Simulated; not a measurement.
# MnSe: magnetic order and moments

The task here is to estimate one member of a computed series from the others.

Computed with an electronic-structure code (DFT PBE, scalar-relativistic, plane waves, PAW, unless a step's input says otherwise).

1 further run of the same task is left out (it didn't finish).

## The starting structure

The structure is hexagonal, space group P6_3/mmc (No. 194). Conventional cell: a = 3.859 Å, b = 3.859 Å, c = 5.972 Å, α = 90.00°, β = 90.00°, γ = 120.00°. Mn (site symmetry -3m) has 6 Se at 2.68 Å and 2 Mn at 2.99 Å as nearest neighbours. Se (site symmetry -6m2) has 6 Mn at 2.68 Å as nearest neighbours.

Structure file:

```cif
data_structure
_symmetry_space_group_name_H-M 'P 1'
_symmetry_Int_Tables_number 1
_cell_length_a 3.8594
_cell_length_b 3.8594
_cell_length_c 5.9724
_cell_angle_alpha 90.000
_cell_angle_beta 90.000
_cell_angle_gamma 120.000
_cell_volume 77.04
loop_
_atom_site_label
_atom_site_type_symbol
_atom_site_fract_x
_atom_site_fract_y
_atom_site_fract_z
_atom_site_occupancy
Mn1 Mn 0.00000 0.00000 0.00000 1
Mn2 Mn 0.00000 0.00000 0.50000 1
Se1 Se 0.66667 0.33333 0.25000 1
Se2 Se 0.33333 0.66667 0.75000 1
```

The structure comes from the Materials Project (structure only); it is used as listed.

Set-up of the first run:

The input, input.yaml:

```yaml
crystal:
  lattice:
    - [3.8593697997, 0.0, 0.0]
    - [-1.9296848998, 3.3423122891, 0.0]
    - [0.0, 0.0, 5.972411]
  atoms:
    - { symbol: Mn, position: [0.0, 0.0, 0.0], spin: 4.0 }
    - { symbol: Mn, position: [0.0, 0.0, 0.5], spin: 4.0 }
    - { symbol: Se, position: [0.66666667, 0.33333333, 0.25] }
    - { symbol: Se, position: [0.33333333, 0.66666667, 0.75] }
basis:
  ecutwfc: 420
kpoints:
  mp_grid: { grid: [6, 6, 4] }
hamiltonian:
  xc: pbe
scf:
  occupations: { method: gaussian, width: 0.1 }
output:
  forces: true
  stress: true
  eigenvalues: true
  populations: true
magnetization:
  spin_polarized: true
```

Started as:

```
> dft run input.yaml --threads 1 --pin off --max-ram 2560MiB --backend cpu --events-out ev --progress --plain --runs-dir out
```

Steps of the session up to this table: A first look at the start; The base run; Magnetic start: no spin polarisation; Start: ferromagnetic; Magnetic start: large parallel starting moments; Start: antiferromagnetic in the cell, signs +-; Magnetic start: antiferromagnetic, doubled cell, propagation vector (0, 0, 1/2); Magnetic start: antiferromagnetic, doubled cell, propagation vector (0, 1/2, 0); Magnetic start: small parallel starting moments.

One of the session's tables, all rows but one given; the rest of the session is left out.

It belongs to the step «The magnetic starts in order of energy». 

```
                                                          start  energy above the lowest (meV/atom)  pressure (GPa)
                        antiferromagnetic in the cell, signs +-                                0.00            -0.1
antiferromagnetic, doubled cell, propagation vector (0, 0, 1/2)                                   ?               ?
antiferromagnetic, doubled cell, propagation vector (0, 1/2, 0)                                66.1             1.0
                                                  ferromagnetic                                 109            -0.5
                                large parallel starting moments                                 109            -0.5
                                small parallel starting moments                                 109            -0.5
                                                        no spin                                 864           -20.2
```

**Question.** Estimate the row for antiferromagnetic, doubled cell, propagation vector (0, 0, 1/2).

**Answer.** energy above the lowest (meV/atom): 63.1; pressure (GPa): 0.9. In the column «energy above the lowest (meV/atom)» it lies between antiferromagnetic in the cell, signs +- (0.00) and antiferromagnetic, doubled cell, propagation vector (0, 1/2, 0) (66.1).

Timing: 9 of the runs behind this (PBE single point; inputs of 4 to 8 atoms) took 12 s to 3.1 min of wall time each (median 55 s), on one thread of Arm Neoverse V1. The hosts were shared with other jobs. The program was a development build.
